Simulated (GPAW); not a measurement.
Wanted: an ASE script for a GPAW 26.7.0 run.

* Task: equation of state
* Functional: LDA
* Potentials or basis: the program's PAW data sets (release 1.2.1) made for this functional
* Cutoff: 600 eV
* Basis: pw
* k mesh: 8 × 8 × 8
* Occupations: fermi-dirac, width 0.05 eV
* Spin: no spin polarisation
* Maxiter: 150
* Eos scales: [0.94, 0.96, 0.98, 1.0, 1.02, 1.04, 1.06]

The system is SnS.

```xyz
2
Lattice="0.0000 2.9000 2.9000 2.9000 0.0000 2.9000 2.9000 2.9000 0.0000" Properties=species:S:1:pos:R:3 pbc="T T T"
Sn    2.9000    2.9000    2.9000
S     0.0000    0.0000    0.0000
```

Measurements of this composition are mostly on another form, of space group No. 62.

These files were run (other wordings do the same):

run.py

```python
from ase import Atoms
from ase.eos import EquationOfState
from ase.io import Trajectory
from ase.units import GPa
from gpaw import GPAW, PW

atoms = Atoms(['Sn', 'S'],
              cell=[[0.0, 2.9, 2.9],
                    [2.9, 0.0, 2.9],
                    [2.9, 2.9, 0.0]],
              scaled_positions=[[0.5, 0.5, 0.5],
                                [0.0, 0.0, 0.0]],
              pbc=True)

traj = Trajectory('eos.traj', 'w')
volumes, energies = [], []
for x in [0.94, 0.96, 0.98, 1.0, 1.02, 1.04, 1.06]:
    a = atoms.copy()
    a.set_cell(atoms.cell * x**(1 / 3), scale_atoms=True)
    calc = GPAW(mode=PW(600),
                xc='LDA',
                kpts={'size': (8, 8, 8), 'gamma': True},
                occupations={'name': 'fermi-dirac', 'width': 0.05},
                nbands=19,
                convergence={'density': 1e-05, 'energy': 1e-05},
                maxiter=150,
                txt=f'eos-{x:.2f}.txt')
    a.calc = calc
    energies.append(a.get_potential_energy(force_consistent=True))
    volumes.append(a.get_volume())
    p = -a.get_stress()[:3].mean() / GPa
    calc.write(f'eos-{x:.2f}.gpw')
    traj.write(a)
    print(f'{x:.2f} {volumes[-1]:10.4f} A^3 {energies[-1]:14.6f} eV {p:9.3f} GPa', flush=True)

v0, e0, B = EquationOfState(volumes, energies, eos='birchmurnaghan').fit()
print(f'V0 = {v0:.4f} A^3, E0 = {e0:.6f} eV, B0 = {B / GPa:.2f} GPa')
```

Potentials or basis: the program's PAW data sets (release 1.2.1) made for this functional, pw.

Command:

```sh
$ OMP_NUM_THREADS=1 python run.py
```

It gave:

The equilibrium volume is 22.96 Å³/atom (rough: see the caveat) and the bulk modulus is 66 GPa (rough).

Caveat: the minimum lies near or beyond the end of the volumes run.

It took 120 s on 1 thread of Arm Neoverse V1 (shared host), peak memory 0.27 GiB.
